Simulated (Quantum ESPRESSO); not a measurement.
# LiH (Fm-3m): a volume series of phonon spectra, part 2 of 8

Wanted: mode Grüneisen parameters of LiH and a free-energy fit over volumes.

Experimental results on record:
- heat capacity C_P per formula unit 28.1 J/mol/K and bulk modulus 33.7 GPa near room temperature (given in “High-Throughput Prediction of Finite-Temperature Properties using the Quasi-Harmonic Approximation”, 2016, arXiv:1603.06924)

Quantum ESPRESSO 7.5; DFT LDA, scalar-relativistic, plane waves, GBRV ultrasoft pseudopotentials.

So far. Step 2 (A first coarse run): The start is under -4.2 GPa at this level and looks like an insulator or semiconductor on this mesh.

The database entry behind the starting cell differs from later determinations by our own check (the deuteride, about 0.2 % short), so it need not match the best structure at ambient conditions.

**3. Relaxation**

Phonons are second derivatives about a minimum, so cell and atoms are relaxed first, inside the symmetry of the start.

The input, relax.in:

```
 &control
    calculation='vc-relax',
    prefix='x',
    outdir='./tmp',
    pseudo_dir='./pseudo',
    tprnfor=.true.,
    tstress=.true.,
    forc_conv_thr=2.0d-05,
    etot_conv_thr=1.0d-07,
    nstep=40,
 /
 &system
    ibrav=0,
    nat=2,
    ntyp=2,
    ecutwfc=34.0,
    ecutrho=204.0,
    occupations='fixed',
    nbnd=4,
 /
 &electrons
    conv_thr=1.0d-11,
    mixing_beta=0.7,
    electron_maxstep=100,
 /
 &ions
 /
 &cell
    press_conv_thr=0.1,
 /
ATOMIC_SPECIES
 Li      6.9400  Li.upf
 H       1.0080  H.upf
CELL_PARAMETERS angstrom
     0.000000000    2.036750000    2.036750000
     2.036750000    0.000000000    2.036750000
     2.036750000    2.036750000    0.000000000
ATOMIC_POSITIONS crystal
 Li     0.000000000   0.000000000   0.000000000
 H      0.500000000   0.500000000   0.500000000
K_POINTS automatic
 10 10 10 0 0 0
```

On the command line:

```bash
$ OMP_NUM_THREADS=1 mpirun -n 8 pw.x -nk 8 -in relax.in > relax.out
```

The log of the run:

```text
[banner, memory and clock lines left out]
Program PWSCF v.7.5

     Message from routine setup:
     using ibrav=0 with symmetry is DISCOURAGED, use correct ibrav instead

     G-vector sticks info

     bravais-lattice index     =            0
     lattice parameter (alat)  =       5.4432  a.u.
     unit-cell volume          =     114.0354 (a.u.)^3
     number of atoms/cell      =            2
     number of atomic types    =            2
     number of electrons       =         4.00
     number of Kohn-Sham states=            4
     kinetic-energy cutoff     =      34.0000  Ry
     charge density cutoff     =     204.0000  Ry
     scf convergence threshold =      1.0E-11
     mixing beta               =       0.7000
     number of iterations used =            8  plain     mixing
     energy convergence thresh.=      1.0E-07
     force convergence thresh. =      2.0E-05
     press convergence thresh. =      1.0E-01
     Exchange-correlation=  SLA  PZ   NOGX NOGC
                           (   1   1   0   0   0   0   0)
     nstep                     =           40

     celldm(1)=   5.443166  celldm(2)=   0.000000  celldm(3)=   0.000000
     celldm(4)=   0.000000  celldm(5)=   0.000000  celldm(6)=   0.000000

     crystal axes: (cart. coord. in units of alat)
               a(1) = (   0.000000   0.707107   0.707107 )
               a(2) = (   0.707107   0.000000   0.707107 )
               a(3) = (   0.707107   0.707107   0.000000 )

     reciprocal axes: (cart. coord. in units 2 pi/alat)
               b(1) = ( -0.707107  0.707107  0.707107 )
               b(2) = (  0.707107 -0.707107  0.707107 )
               b(3) = (  0.707107  0.707107 -0.707107 )

     PseudoPot. # 1 for Li read from file:
     ./pseudo/Li.upf
     Pseudo is Ultrasoft, Zval =  3.0
     Using radial grid of  751 points,  5 beta functions with:
                l(1) =   0
                l(2) =   0
                l(3) =   0
                l(4) =   1
                l(5) =   1
     Q(r) pseudized with 10 coefficients,  rinner =    1.150   1.150   1.150

     PseudoPot. # 2 for H  read from file:
     ./pseudo/H.upf
     Pseudo is Ultrasoft, Zval =  1.0
     Using radial grid of  615 points,  2 beta functions with:
                l(1) =   0
                l(2) =   0
     Q(r) pseudized with  8 coefficients,  rinner =    0.700

     atomic species   valence    mass     pseudopotential
     Li                3.00     6.94000     Li( 1.00)
     H                 1.00     1.00800     H ( 1.00)

     48 Sym. Ops., with inversion, found

   Cartesian axes

     site n.     atom                  positions (alat units)
         1        Li     tau(   1) = (   0.0000000   0.0000000   0.0000000  )
         2        H      tau(   2) = (   0.7071068   0.7071068   0.7071068  )

     number of k points=    47
                       cart. coord. in units 2pi/alat
        k(    1) = (   0.0000000   0.0000000   0.0000000), wk =   0.0020000
        k(    2) = (   0.0707107   0.0707107  -0.0707107), wk =   0.0160000
        k(    3) = (   0.1414214   0.1414214  -0.1414214), wk =   0.0160000
        k(    4) = (   0.2121320   0.2121320  -0.2121320), wk =   0.0160000
        k(    5) = (   0.2828427   0.2828427  -0.2828427), wk =   0.0160000
        k(    6) = (  -0.3535534  -0.3535534   0.3535534), wk =   0.0080000
        k(    7) = (   0.1414214  -0.0000000   0.0000000), wk =   0.0120000
        k(    8) = (   0.2121320   0.0707107  -0.0707107), wk =   0.0480000
        k(    9) = (   0.2828427   0.1414214  -0.1414214), wk =   0.0480000
        k(   10) = (   0.3535534   0.2121320  -0.2121320), wk =   0.0480000
        k(   11) = (  -0.2828427  -0.4242641   0.4242641), wk =   0.0480000
        k(   12) = (  -0.2121320  -0.3535534   0.3535534), wk =   0.0480000
        k(   13) = (  -0.1414214  -0.2828427   0.2828427), wk =   0.0480000
        k(   14) = (  -0.0707107  -0.2121320   0.2121320), wk =   0.0480000
        k(   15) = (   0.0000000  -0.1414214   0.1414214), wk =   0.0240000
        k(   16) = (   0.2828427  -0.0000000   0.0000000), wk =   0.0120000
[...]
Dense  grid:     5601 G-vectors     FFT dimensions: (  25,  25,  25)

     Smooth grid:     3119 G-vectors     FFT dimensions: (  24,  24,  24)

     Initial potential from superposition of free atoms

     starting charge       3.5492, renormalised to       4.0000
     Starting wfcs are    6 randomized atomic wfcs

     per-process dynamical memory:     9.9 Mb

     Self-consistent Calculation

     iteration #  1     ecut=    34.00 Ry     beta= 0.70
     Davidson diagonalization with overlap
     ethr =  1.00E-02,  avg # of iterations =  2.8

     total energy              =     -15.49386815 Ry
     estimated scf accuracy    <       0.14996581 Ry

     iteration #  2     ecut=    34.00 Ry     beta= 0.70
     Davidson diagonalization with overlap
     ethr =  3.75E-03,  avg # of iterations =  1.1

     total energy              =     -15.50978987 Ry
     estimated scf accuracy    <       0.00369199 Ry

     iteration #  3     ecut=    34.00 Ry     beta= 0.70
     Davidson diagonalization with overlap
     ethr =  9.23E-05,  avg # of iterations =  2.3

     total energy              =     -15.51146475 Ry
     estimated scf accuracy    <       0.00008758 Ry

     iteration #  4     ecut=    34.00 Ry     beta= 0.70
     Davidson diagonalization with overlap
     ethr =  2.19E-06,  avg # of iterations =  3.6

     total energy              =     -15.51148838 Ry
     estimated scf accuracy    <       0.00000148 Ry

     iteration #  5     ecut=    34.00 Ry     beta= 0.70
     Davidson diagonalization with overlap
     ethr =  3.70E-08,  avg # of iterations =  2.6

     total energy              =     -15.51148919 Ry
     estimated scf accuracy    <       0.00000005 Ry

     iteration #  6     ecut=    34.00 Ry     beta= 0.70
     Davidson diagonalization with overlap
     ethr =  1.30E-09,  avg # of iterations =  2.0

     total energy              =     -15.51148921 Ry
     estimated scf accuracy    <          2.2E-09 Ry

     iteration #  7     ecut=    34.00 Ry     beta= 0.70
     Davidson diagonalization with overlap
     ethr =  5.49E-11,  avg # of iterations =  2.1

     total energy              =     -15.51148921 Ry
     estimated scf accuracy    <          1.5E-09 Ry

     iteration #  8     ecut=    34.00 Ry     beta= 0.70
     Davidson diagonalization with overlap
     ethr =  3.73E-11,  avg # of iterations =  1.4

     total energy              =     -15.51148921 Ry
     estimated scf accuracy    <          2.5E-11 Ry

     iteration #  9     ecut=    34.00 Ry     beta= 0.70
[...]
l(4) =   1
                l(5) =   1
     Q(r) pseudized with 10 coefficients,  rinner =    1.150   1.150   1.150

     PseudoPot. # 2 for H  read from file:
     ./pseudo/H.upf
     Pseudo is Ultrasoft, Zval =  1.0
     Using radial grid of  615 points,  2 beta functions with:
                l(1) =   0
                l(2) =   0
     Q(r) pseudized with  8 coefficients,  rinner =    0.700

     atomic species   valence    mass     pseudopotential
     Li                3.00     6.94000     Li( 1.00)
     H                 1.00     1.00800     H ( 1.00)

     48 Sym. Ops., with inversion, found

   Cartesian axes

     site n.     atom                  positions (alat units)
         1        Li     tau(   1) = (   0.0000000   0.0000000  -0.0000000  )
         2        H      tau(   2) = (   0.6786552   0.6786552   0.6786552  )

     number of k points=    47
                       cart. coord. in units 2pi/alat
[...]
k(   40) = (   0.0000000  -0.2947004   0.4420507), wk =   0.0480000
        k(   41) = (  -0.1473502  -0.5894009   0.7367511), wk =   0.0480000
        k(   42) = (  -0.0736751  -0.5157258   0.6630760), wk =   0.0960000
        k(   43) = (   0.0000000  -0.4420507   0.5894009), wk =   0.0480000
        k(   44) = (  -0.7367511   0.1473502  -0.0000000), wk =   0.0240000
        k(   45) = (  -0.1473502  -0.4420507   0.7367511), wk =   0.0480000
        k(   46) = (  -0.0736751  -0.3683756   0.6630760), wk =   0.0480000
        k(   47) = (  -0.7367511   0.2947004  -0.0000000), wk =   0.0240000

     Dense  grid:     4957 G-vectors     FFT dimensions: (  24,  24,  24)

     Smooth grid:     2733 G-vectors     FFT dimensions: (  20,  20,  20)

     Initial potential from superposition of free atoms

     starting charge       3.5492, renormalised to       4.0000
     Starting wfcs are    6 randomized atomic wfcs

     per-process dynamical memory:    10.6 Mb

     Self-consistent Calculation

[...]
total energy              =     -15.51141133 Ry
[...]
iteration #  3     ecut=    34.00 Ry     beta= 0.70
     Davidson diagonalization with overlap
     ethr =  8.61E-05,  avg # of iterations =  2.2

     total energy              =     -15.51343757 Ry
     estimated scf accuracy    <       0.00011028 Ry

     iteration #  4     ecut=    34.00 Ry     beta= 0.70
     Davidson diagonalization with overlap
     ethr =  2.76E-06,  avg # of iterations =  2.9

     total energy              =     -15.51346264 Ry
     estimated scf accuracy    <       0.00000181 Ry

     iteration #  5     ecut=    34.00 Ry     beta= 0.70
     Davidson diagonalization with overlap
     ethr =  4.52E-08,  avg # of iterations =  2.4

     total energy              =     -15.51346332 Ry
     estimated scf accuracy    <       0.00000006 Ry

     iteration #  6     ecut=    34.00 Ry     beta= 0.70
     Davidson diagonalization with overlap
     ethr =  1.61E-09,  avg # of iterations =  2.0

     total energy              =     -15.51346334 Ry
     estimated scf accuracy    <          5.4E-09 Ry

     iteration #  7     ecut=    34.00 Ry     beta= 0.70
     Davidson diagonalization with overlap
     ethr =  1.35E-10,  avg # of iterations =  1.8

     total energy              =     -15.51346334 Ry
     estimated scf accuracy    <          2.0E-11 Ry

     iteration #  8     ecut=    34.00 Ry     beta= 0.70
     Davidson diagonalization with overlap
     ethr =  4.88E-13,  avg # of iterations =  3.6

     total energy              =     -15.51346334 Ry
     estimated scf accuracy    <          5.4E-12 Ry

     iteration #  9     ecut=    34.00 Ry     beta= 0.70
     Davidson diagonalization with overlap
     ethr =  1.36E-13,  avg # of iterations =  1.7

     total energy              =     -15.51346334 Ry
     estimated scf accuracy    <          4.5E-13 Ry

     iteration # 10     ecut=    34.00 Ry     beta= 0.70
     Davidson diagonalization with overlap
     ethr =  1.00E-13,  avg # of iterations =  1.0

     End of self-consistent calculation

          k = 0.0000 0.0000 0.0000 (   331 PWs)   bands (ev):

[...]
k = 0.2947 0.2947-0.2947 (   344 PWs)   bands (ev):

[...]
k = 0.2210 0.0737-0.0737 (   335 PWs)   bands (ev):

[...]
k = 0.2947 0.1474-0.1474 (   334 PWs)   bands (ev):

[...]
k = 0.3684 0.2210-0.2210 (   337 PWs)   bands (ev):

[...]
k = 0.0000-0.1474 0.1474 (   329 PWs)   bands (ev):

[...]
k = 0.2947-0.0000 0.0000 (   331 PWs)   bands (ev):

[...]
k = 0.3684 0.0737-0.0737 (   331 PWs)   bands (ev):

[...]
k = 0.4421 0.1474-0.1474 (   334 PWs)   bands (ev):

[...]
k = 0.0000-0.2947 0.2947 (   333 PWs)   bands (ev):

[...]
k = 0.4421-0.0000 0.0000 (   339 PWs)   bands (ev):

[...]
k = 0.5157 0.0737-0.0737 (   333 PWs)   bands (ev):

[...]
k = 0.5894-0.0000 0.0000 (   327 PWs)   bands (ev):

[...]
k = 0.0000-0.5894 0.5894 (   341 PWs)   bands (ev):

[...]
k =-0.7368 0.0000 0.0000 (   342 PWs)   bands (ev):

[...]
k = 0.2947 0.1474 0.0000 (   335 PWs)   bands (ev):

[...]
k = 0.3684 0.2210-0.0737 (   334 PWs)   bands (ev):

[...]
k =-0.2210-0.3684 0.5157 (   342 PWs)   bands (ev):

[...]
k = 0.4421 0.1474 0.0000 (   331 PWs)   bands (ev):

[...]
k =-0.2210-0.5157 0.6631 (   337 PWs)   bands (ev):

[...]
k =-0.1474-0.4421 0.5894 (   340 PWs)   bands (ev):

[...]
k =-0.0737-0.3684 0.5157 (   338 PWs)   bands (ev):

[...]
k = 0.0000-0.2947 0.4421 (   337 PWs)   bands (ev):

   -42.2858  -1.8196   8.5479   9.0444

          k =-0.1474-0.5894 0.7368 (   334 PWs)   bands (ev):

   -42.2737  -0.5668   6.0563   9.9749

          k =-0.0737-0.5157 0.6631 (   343 PWs)   bands (ev):

   -42.2681   0.3237   5.0283   8.4155

          k = 0.0000-0.4421 0.5894 (   342 PWs)   bands (ev):

   -42.2687   0.1529   5.4912   7.6823

          k =-0.7368 0.1474-0.0000 (   340 PWs)   bands (ev):

   -42.2662   0.9174   3.9504   9.5923

          k =-0.1474-0.4421 0.7368 (   343 PWs)   bands (ev):

   -42.2714  -0.2956   6.5854   7.3977

          k =-0.0737-0.3684 0.6631 (   338 PWs)   bands (ev):

   -42.2678   0.2799   5.9585   6.7755

          k =-0.7368 0.2947-0.0000 (   344 PWs)   bands (ev):

   -42.2659   0.7516   5.1055   7.0129

     highest occupied, lowest unoccupied level (ev):     1.0256    3.5642

!    total energy              =     -15.51346334 Ry
     estimated scf accuracy    <          1.7E-15 Ry

     The total energy is the sum of the following terms:
     one-electron contribution =      -7.66768590 Ry
     hartree contribution      =       3.19891467 Ry
     xc contribution           =      -3.95393051 Ry
     ewald contribution        =      -7.09076159 Ry

     convergence has been achieved in  10 iterations

     Forces acting on atoms (cartesian axes, Ry/au):

     atom    1 type  1   force =    -0.00000000    0.00000000    0.00000000
     atom    2 type  2   force =     0.00000000    0.00000000    0.00000000

     Total force =     0.000000     Total SCF correction =     0.000000

     Computing stress (Cartesian axis) and pressure

          total   stress  (Ry/bohr**3)                   (kbar)     P=       -1.56
  -0.00001059  -0.00000000  -0.00000000           -1.56       -0.00       -0.00
  -0.00000000  -0.00001059  -0.00000000           -0.00       -1.56       -0.00
  -0.00000000  -0.00000000  -0.00001059           -0.00       -0.00       -1.56

     XML data file, charge density, pseudopotentials, collected wavefunctions
```

Run time: 2 s. Hardware: 8 MPI ranks of Arm Neoverse V2, shared host; 15 s of CPU time.

Step by step:

```csv
step,energy less that of the first step (eV),largest force (eV/Å),volume (Å³)
1,0.0000,0.0000,16.90
2,-0.0088,0.0000,16.54
3,-0.0189,0.0000,16.01
4,-0.0271,0.0000,15.23
5,-0.0278,0.0000,14.92
6,-0.0278,0.0000,14.94
7,-0.0278,0.0000,14.94
8,-0.0269,0.0000,14.94
```

```csv
"conventional cell, symmetrised",before,after,change
a (Å),4.074,3.910,-4.0 %
b (Å),4.074,3.910,-4.0 %
c (Å),4.074,3.910,-4.0 %
volume (Å³/atom),8.45,7.47,-11.6 %
```

The relaxed structure:

```
CELL_PARAMETERS angstrom
0.00000 1.95480 1.95480
1.95480 0.00000 1.95480
1.95480 1.95480 0.00000
ATOMIC_POSITIONS crystal
Li 0.00000 0.00000 0.00000
H 0.50000 0.50000 0.50000
```

Numbers from this step:

- volume per atom: 7.470 Å³
- pressure: -0.156 GPa
- gap on the k-mesh: 2.539 eV

After the last step pw.x solved the final cell once more on a basis chosen for it, which moves the energy without moving the atoms.

[end of part 2 of 8]

[Logs are printed without paths, hosts, clocks, repeated set-up lines and the standing remarks that a program may print on its own settings, such as how far it seeks lower states.]

[Hosts, paths, dates, database ids (printed as entryN), source tags and the programs' standing remarks are cut or masked in the printed files.]

[A step with changed settings may run another functional than the one named; its input shows which.]

[Of the runs on displaced cells, only some may be shown.]
